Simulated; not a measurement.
**Random displacements in AlGaN2**

All numbers below come from an electronic-structure code, DFT LDA, scalar-relativistic, plane waves, PAW. Settings: plane waves to 420 eV, k-mesh 8×8×6 (Γ-centred), Gaussian smearing 0.05 eV. No spin polarisation. Energies are free energies at this smearing, counted from the undisturbed cell; pressure is positive in compression.

Zero of the scan (as given, not relaxed at this level, and it needn't be the usual structure):

```
Al Ga N
1.0
     3.14088    0.00000    0.00000
     0.00000    3.14088    0.00000
     0.00000    0.00000    4.42384
Al Ga N
1 1 2
Direct
  0.50000 0.50000 0.50000
  0.00000 0.00000 0.00000
  0.50000 0.00000 0.73826
  0.00000 0.50000 0.26174
```

The atoms are displaced (Å, in the unstrained cell):

```
atom ux uy uz
 Al1  -0.034   0.256   0.069
 Ga2   0.018  -0.115  -0.161
  N3   0.028  -0.106  -0.103
  N4  -0.012  -0.035   0.194
```

The cell is not strained.

(1) What are the energy change, the stress and the forces?

Answers

(1) ΔE = 719.9 meV/atom; stress (xx, yy, zz, yz, xz, xy; compression positive) (2.56, 33.98, 12.44, 34.89, 2.59, 2.62) GPa; gap on the mesh 1.57 eV.
```
atom Fx (eV/Å) Fy Fz
 Al1       0.12  -12.01  -8.78
 Ga2      -0.05    0.49   3.29
  N3       0.14   11.22   8.85
  N4      -0.21    0.30  -3.35
```

Cost: 1 run of about 0.53 core-minutes, on Intel Xeon Processor @ 2.50GHz (Skylake/Cascade Lake) (shared hosts).